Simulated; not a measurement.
Crystal: TlBi2.

```
Bi Tl
1.0
     5.70866    0.00000    0.00000
    -2.85433    4.94385    0.00000
     0.00000    0.00000    3.39376
Bi Tl
2 1
Direct
  0.33333 0.66667 0.50000
  0.66667 0.33333 0.50000
  0.00000 0.00000 0.00000
```

The cell is a database's computed one.

- Program: an electronic-structure code
- Task: relaxation of cell and atoms
- Functional: PBE
- Dispersion: D3(BJ)
- Potentials or basis: built-in PAW
- Cutoff: 420 eV (not typed: the program's choice for these potentials)
- k mesh: 6 × 6 × 8
- Occupations: fermi-dirac, width 0.05 eV
- Spin: no spin polarisation

At the start: volume 31.93 Å³/atom.

Problem. Where does the relaxation end?

Solution. It ends after 4 steps and the volume is 30.95 Å³/atom (-3.1 %); space group P6/mmm (No. 191, to 0.05 Å).

Step by step:
| step | energy change (eV) | largest force (eV/Å) | volume (Å³) |
| --- | --- | --- | --- |
| 1 | 0.0000 | 0.0000 | 95.78 |
| 2 | -0.0133 | 0.0000 | 92.44 |
| 3 | -0.0135 | 0.0000 | 92.84 |
| 4 | -0.0128 | 0.0000 | 92.84 |

Final structure:
```xyz
3
Lattice="5.6520 0.0000 0.0000 -2.8260 4.8948 0.0000 0.0000 0.0000 3.3557" Properties=species:S:1:pos:R:3 pbc="T T T"
Bi    0.0000    3.2632    1.6778
Bi    2.8260    1.6316    1.6778
Tl    0.0000    0.0000    0.0000
```

Caveat: the plane-wave basis is chosen anew once the cell has moved, so the energies of steps on either side of that aren't comparable; pairwise dispersion overbinds metals, which lowers pressure and volume.

Time and hardware: the PBE+D3(BJ) cell relaxation behind this (3 atoms in its input) took 9.8 s (wall time) on 2 threads of Arm Neoverse V2, with a peak memory of 0.41 GiB. Command: `dft run input.yaml --threads 2 --pin off --max-ram 5632MiB --backend cpu --events-out ev --progress --plain --runs-dir out`. The host was shared, so the time is rough. The program was a development build.
